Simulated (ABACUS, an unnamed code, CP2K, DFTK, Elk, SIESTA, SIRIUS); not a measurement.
The bulk modulus of LaSb

It takes space group Fm-3m (No. 225, cubic). Conventional cell: a = 6.490 Å, b = 6.490 Å, c = 6.490 Å, α = 90.00°, β = 90.00°, γ = 90.00°. La (site symmetry m-3m) is surrounded by 6 Sb at 3.25 Å. Sb (site symmetry m-3m) is surrounded by 6 La at 3.25 Å.

| rung | level | program and potentials | cutoff (eV) | k mesh | smearing | core time | chip | bulk modulus (GPa) | notes |
| --- | --- | --- | --- | --- | --- | --- | --- | --- | --- |
| GGA | PBEsol | unnamed code, all-electron LAPW, scalar-relativistic | - | 7 × 7 × 7 | fermi-dirac 0.05 | 1.9 min | AMD EPYC 7571 | 57.6 | - |
| GGA | PBEsol | ABACUS, PseudoDojo NC SR 0.4.1 PBEsol standard, plane waves | 1510 | 7 × 7 × 7 | fermi-dirac 0.05 | - | AMD EPYC 9R45 Zen 5 | 57.6 | - |
| LDA | LDA | SIRIUS, all-electron FP-LAPW, apw+lo standard | - | 7 × 7 × 7 | fermi-dirac 0.05 | - | Intel Xeon 6975P-C Granite Rapids | 62.0 | - |
| GGA | PBEsol | Elk, all-electron APW+lo, large basis | - | 7 × 7 × 7 | fermi-dirac 0.05 | - | Arm Neoverse V2 | 57.5 | - |
| LDA | LDA | CP2K, GTH_POTENTIALS La GTH-PADE-q11, Sb GTH-PADE-q5; TZVP-MOLOPT-SR-GTH, TZVP-MOLOPT-PBE-GTH basis | - | 7 × 7 × 7 | fermi-dirac 0.05 | - | Arm Neoverse V2 | 62.1 | atomic basis |
| LDA | LDA | Elk, all-electron APW+lo, large basis | - | 7 × 7 × 7 | fermi-dirac 0.05 | - | AMD EPYC 7R43 Zen 3 | 61.5 | - |
| GGA | PBEsol | SIRIUS, all-electron FP-LAPW, apw+lo standard | - | 7 × 7 × 7 | fermi-dirac 0.05 | - | Arm Neoverse V1 | 57.9 | - |
| GGA | PBEsol | SIESTA, files PseudoDojo sr-pbesol-0.4.1-standard, DZP (energy shift 0.003 Ry; two zetas on semicore shells) | - | 7 × 7 × 7 | fermi-dirac 0.05 | - | Intel Xeon Platinum 8259CL Skylake/Cascade Lake | 56.7 | atomic basis |
| meta-GGA | r2SCAN | CP2K, POTENTIAL_UZH La GTH-SCAN-q11, Sb GTH-SCAN-q5; TZVP-MOLOPT-SR-GTH, TZVP-MOLOPT-SCAN-GTH basis | - | 7 × 7 × 7 | fermi-dirac 0.01 | - | Arm Neoverse V2 | 53.7 | atomic basis |
| GGA | PBEsol | SIRIUS, PseudoDojo 0.4.1 PBEsol standard (scalar relativistic) | 1500 | 7 × 7 × 7 | fermi-dirac 0.05 | - | Intel Xeon 6975P-C Granite Rapids | 57.6 | - |
| GGA | PBEsol | DFTK, PseudoDojo SR PBEsol 0.4.1 standard (PBEsol) | 1497 | 7 × 7 × 7 | fermi-dirac 0.05 | - | Intel Xeon Platinum 8488C Sapphire Rapids | 57.6 | - |

Times are single runs on shared hosts, so they are rough; meshes, cutoffs and the tasks' sizes weigh on the time. Task: equation of state. All rows: no spin polarisation. Smearing widths are in eV. The cell comes from a database and isn't always the measured one. For a metal such meshes aren't converged. Meshes are those of the run's cell of 2 atoms unless a note names another. Runs on faulty files, with rough fits or with known faults for this quantity aren't shown. PBE isn't shown for this crystal. No row holds spin-orbit coupling.

By rung: LDA 61.5 to 62.0; GGA 57.5 to 57.9; LDA in atomic bases 62.1; GGA in atomic bases 56.7; meta-GGA in atomic bases 53.7 (GPa).
